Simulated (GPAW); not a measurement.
In2Ag:

```xyz
6
Lattice="-3.4345 3.4345 2.8020 3.4345 -3.4345 2.8020 3.4345 3.4345 -2.8020" Properties=species:S:1:pos:R:3 pbc="T T T"
In    1.0853    2.3492    0.0000
In   -1.0853    2.3492    2.8020
In    2.3492    1.0853    2.8020
In    4.5198    1.0853    0.0000
Ag    0.0000    0.0000    1.4010
Ag    0.0000    0.0000    4.2030
```

Base run:

```yaml
Program: GPAW 26.7.0
Functional: PBEsol
Potentials_or_basis: PAW data sets generated in the run's folder for this functional
Cutoff: 600 eV
Basis: pw
k_mesh: 6 × 6 × 6
Occupations: fermi-dirac, width 0.05 eV
Spin: no spin polarisation
```

Its results: pressure -1.2 GPa; largest force 0.161 eV/Å.

**Question.** The run is repeated on the same cell with these changes: k mesh from 6 × 6 × 6 to 4 × 4 × 4. What comes out?

**Answer.** Pressure -0.7 GPa; largest force 0.097 eV/Å.

Caveats: some runs use coarse meshes.

Wall-clock times with 6 atoms in the input: PBEsol single point, 2.1 min; PBEsol band structure, 4.7 min. They ran on one thread of Intel Xeon Platinum 8375C (Ice Lake). Each time covers all that its run computed. The hosts were shared, so the times are rough.
